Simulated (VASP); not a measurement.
# Band structure: oxides

PBE, VASP 6.6.1. ENCUT (eV): 640. Cutoff, mesh and other numerical settings are chosen for each system.

| System | Space group | Smallest gap over path and mesh (eV) |
|---|---|---|
| MgO | P-6m2 | 3.000 |
| MgO | P6_3/mmc | 3.442 |
| KNbO₃ | Pm-3m | 1.509 |
| KNbO₃ | P4mm | 1.573 |
| BaTiO₃ | Pm-3m | 1.741 |
| BaTiO₃ | Amm2 | 1.851 |
| La₂O₃ | P321 | 1.644 |
| HfO₂ | P4_2/nmc | 4.758 |
| KTaO₃ | Pm-3m | 2.178 |
| TiPbO₃ | Pm-3m | 1.645 |

Limits: PBE gaps are mostly well below measured ones; spin-orbit coupling is left out, which matters most with heavy elements; not each row is the stable structure of its compound or element.

## Input for TiPbO₃ (Pm-3m)

INCAR.step1:
```
GGA = PE
ISMEAR = 0
SIGMA = 0.03
LWAVE = F
LCHARG = T
NBANDS = 47
PREC = Accurate
LASPH = T
LREAL = F
ALGO = Normal
EDIFF = 1E-7
NELM = 120
GGA_COMPAT = F
ENCUT = 640
EFERMI = MIDGAP
LMAXMIX = 4
```

INCAR.step2, as INCAR.step1 but for:
```
- LCHARG = T
+ LCHARG = F
+ ICHARG = 11
```

KPOINTS.step1:
```
Automatic mesh
0
Gamma
  9 9 9
  0 0 0
```

KPOINTS.step2:
```
path GXMGRX,MR
32
line-mode
reciprocal
 0.0000000000  0.0000000000  0.0000000000  G
 0.0000000000  0.5000000000  0.0000000000  X

 0.0000000000  0.5000000000  0.0000000000  X
 0.5000000000  0.5000000000  0.0000000000  M

 0.5000000000  0.5000000000  0.0000000000  M
 0.0000000000  0.0000000000  0.0000000000  G

 0.0000000000  0.0000000000  0.0000000000  G
 0.5000000000  0.5000000000  0.5000000000  R

 0.5000000000  0.5000000000  0.5000000000  R
 0.0000000000  0.5000000000  0.0000000000  X

 0.5000000000  0.5000000000  0.0000000000  M
 0.5000000000  0.5000000000  0.5000000000  R
```

POSCAR:
```
TiPbO3
1.0
    3.9690490000      0.0000000000      0.0000000000
    0.0000000000      3.9690490000      0.0000000000
    0.0000000000      0.0000000000      3.9690490000
Pb Ti O
1 1 3
Direct
    0.0000000000      0.0000000000      0.0000000000
    0.5000000000      0.5000000000      0.5000000000
    0.0000000000      0.5000000000      0.5000000000
    0.5000000000      0.5000000000      0.0000000000
    0.5000000000      0.0000000000      0.5000000000
```

Commands (each step's output is kept before the next begins):
```
cat potpaw_PBE.64/Pb_d/POTCAR potpaw_PBE.64/Ti_sv/POTCAR potpaw_PBE.64/O/POTCAR > POTCAR
cp INCAR.step1 INCAR
cp KPOINTS.step1 KPOINTS
mpirun -np 1 vasp_std > vasp.out
cp INCAR.step2 INCAR
cp KPOINTS.step2 KPOINTS
mpirun -np 1 vasp_std > vasp.out
```

Cost: 10 timed runs behind this (PBE band structure; inputs of 2 to 6 atoms) took 80 s to 33 min of wall time each (median 4.6 min), on one MPI rank of various AMD EPYC and Intel Xeon processors. The hosts were shared, so the times are rough.
